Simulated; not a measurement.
What a change of settings does to a run on NbRh

The geometry is COD entry 2310202, unchecked; take it as a test cell. The listed cell was then made from it by scaling, straining or moving an atom.

First run: DFT, PBE, all-electron PAW with datasets made for the crystal, scalar-relativistic.

Command: `dft run input.yaml --threads 1 --pin off --max-ram 2048MiB --backend cpu --events-out ev --progress --plain --runs-dir out` The run took 47 s on 1 thread of Arm Neoverse V1 (shared host), peak memory 1 GiB.

```yaml
crystal:
  lattice:
    - [2.7844772476, 0.0, 0.0]
    - [0.0, 2.7844772476, 0.0]
    - [0.0, 0.0, 3.7319049388]
  atoms:
    - { symbol: Nb, position: [0.0, 0.0, 0.0] }
    - { symbol: Rh, position: [0.5, 0.5, 0.5] }
kpoints:
  mp_grid: { grid: [14, 14, 11] }
scf:
  occupations: { method: fermi_dirac, width: 0.05 }
hamiltonian:
  xc: pbe
  pseudopotentials: { kind: all_electron, datasets: crystal }
output:
  forces: true
  stress: true
  eigenvalues: true
  efg: { contact_densities: true }
```

Result: converged; pressure 25.4 GPa; no gap on the k mesh; 11 SCF iterations.

A second run of a changed input logged this at its end:

```
SCF iter  44: F=—  HF=-234134.438661 eV  |F-HF|=—  |Δ(HF+E_count)|=   6.25e-3  Δρ=9.21e-2  dr2=2.36e0  ethr=1.08e-2  ⟨swp⟩=2.0  Hψ=4670  notcnv=0
SCF iter  45: F=—  HF=-234134.432470 eV  |F-HF|=—  |Δ(HF+E_count)|=   6.19e-3  Δρ=9.17e-2  dr2=2.34e0  ethr=1.07e-2  ⟨swp⟩=2.0  Hψ=4542  notcnv=0
SCF iter  46: F=—  HF=-234134.426333 eV  |F-HF|=—  |Δ(HF+E_count)|=   6.14e-3  Δρ=9.13e-2  dr2=2.32e0  ethr=1.06e-2  ⟨swp⟩=2.0  Hψ=4390  notcnv=0
SCF iter  47: F=—  HF=-234134.420256 eV  |F-HF|=—  |Δ(HF+E_count)|=   6.08e-3  Δρ=9.08e-2  dr2=2.30e0  ethr=1.05e-2  ⟨swp⟩=2.0  Hψ=4725  notcnv=0
SCF iter  48: F=—  HF=-234134.414233 eV  |F-HF|=—  |Δ(HF+E_count)|=   6.02e-3  Δρ=9.04e-2  dr2=2.28e0  ethr=1.04e-2  ⟨swp⟩=2.0  Hψ=4569  notcnv=0
SCF iter  49: F=—  HF=-234134.408260 eV  |F-HF|=—  |Δ(HF+E_count)|=   5.97e-3  Δρ=9.00e-2  dr2=2.26e0  ethr=1.04e-2  ⟨swp⟩=2.0  Hψ=4384  notcnv=0
SCF iter  50: F=—  HF=-234134.402376 eV  |F-HF|=—  |Δ(HF+E_count)|=   5.88e-3  Δρ=8.95e-2  dr2=2.24e0  ethr=1.03e-2  ⟨swp⟩=2.0  Hψ=4635  notcnv=0
Error: did not converge after 50 iterations: dr2 = 2.24e0 (threshold 6.25e-8), under the density mixer `anderson`; raise `scf.max_iter`, which need not help a stalled SCF, or adjust the mixing (`scf.mixing`) or, under a smearing, its width (`scf.occupations.width`, in either direction: another width is another result); this SCF holds its density and magnetisation to the symmetry operations that it keeps, and cannot end on a state that breaks one of them: if the state sought breaks one, re-run with `crystal.symmetry.detect: false`, without `crystal.symmetry.time_reversal: true`, on a non-collinear deck whose state breaks time reversal, with `crystal.symmetry.time_reversal: false` beside it (there exact exchange or a DFT+U term alone can polarise the run; a magnetic state wants starting moments), where the deck allows it (that run may end on another state, and need not converge either); this run sums exchange and correlation on more points than the dense box has (`basis.xc_grid`), where a deck that converges on the dense box may not converge: try another level (where the key is left out runs that use forces, runs that use the stress, dielectric runs by a finite field, finite-displacement phonons, runs of phonons.displacement_patterns under a GGA or a meta-GGA, phonons by method: dfpt, dielectric runs by the response, runs on support functions, runs on PAW files under a meta-GGA or a hybrid on one, runs at kind: all_electron or under a hybrid on a GGA, runs under a text's formulas of a gradient, and runs on PAW files that evaluate rPW86 or Becke's exchange or LYP's correlation can take a finer level, which can go by the root key accuracy; a number is taken as typed), or, where it is served, `1`, the dense box, on which forces and the stress change with where the atoms sit on the grid; a lower level also moves a field's Born charges, by the response (dielectric, § Limitations, in the input reference) or by a finite field; under a meta-GGA, try another mixer (`scf.mixing.algorithm: broyden`); mind that the stability of the state on which such a run converges can go unchecked at the default of `scf.lower_state_search`; see `basis.xc_grid`, Limitations
```

Question: What was wrong with the input?

Answer: Mixing far too weak, by this change (others could give a like log):
```diff
@@ -11,4 +11,6 @@
 scf:
   occupations: { method: fermi_dirac, width: 0.05 }
+  mixing: { algorithm: anderson, beta: 0.005, ndim: 1 }
+  max_iter: 50
 hamiltonian:
   xc: pbe
```
